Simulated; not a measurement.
## Structure relaxation of K2NaMnF6

All numbers below come from DFT PBE, scalar-relativistic, plane waves, PAW. Cutoff 420 eV, Γ-centred k mesh, Gaussian smearing, collinear spin, first started from parallel moments.

The start is a database structure of K2NaMnF6, space group I4/mmm (No. 139).

```
CELL_PARAMETERS angstrom
-2.93992 2.93992 4.36469
2.93992 -2.93992 4.36469
2.93992 2.93992 -4.36469
ATOMIC_POSITIONS crystal
K 0.25000 0.75000 0.50000
K 0.75000 0.25000 0.50000
Na 0.50000 0.50000 0.00000
Mn 0.00000 0.00000 0.00000
F 0.77090 0.22910 0.00000
F 0.77090 0.77090 0.54181
F 0.22910 0.22910 0.45819
F 0.22910 0.77090 0.00000
F 0.75843 0.75843 0.00000
F 0.24157 0.24157 0.00000
```

Steps on the 8×8×8 mesh (10 atoms). 5 of 7 steps are shown, and the free energy counts from the last. Trial steps that were taken back and renewals of the plane-wave basis can be among the rows.

```tsv
step	ΔF (meV/atom)	V (Å³/atom)	P (GPa)	largest force component (eV/Å)
1	2.7	15.09	-0.71	0.318
2	1.0	15.10	-0.30	0.173
3	0.2	15.15	0.05	0.042
5	0.0	15.16	0.02	0.009
7	0.0	15.17	0.00	0.002
```

A final relaxation ran on a 8×8×8 mesh. The relaxed crystal, I4/mmm (No. 139):

Space group I4/mmm (No. 139). a = 5.872 Å, b = 5.872 Å, c = 8.795 Å, α = 90.00°, β = 90.00°, γ = 90.00°
```csv
atom,site,symmetry,x,y,z
K,4d,-4m2,0.5000,0.0000,0.2500
Na,2b,4/mmm,0.5000,0.5000,0.0000
Mn,2a,4/mmm,0.0000,0.0000,0.0000
F,8h,m.2m,0.2258,0.7742,0.0000
F,4e,4mm,0.5000,0.5000,0.2575
```

| Quantity | Value |
| --- | --- |
| Volume per atom | 15.17 Å³ |
| Density | 2.96 g/cm³ |
| Energy over the elements | -2.716 eV/atom |
| Gap on the 8×8×8 mesh | 0.65 eV |
| Net moment per atom | 0.40 μB |
| Largest site moment | 3.18 μB |

The zero of energy is the elements' standard structures at the same level (F₂ as a molecule); no fitted shifts are applied.

The final run used a 8×8×8 mesh on its 10-atom cell and 0.02 eV smearing.

A structure relaxed within its symmetry needn't be a true minimum.

Cost: 2 runs of about 8.1 core-minutes in all, on Arm Neoverse V1 (shared hosts).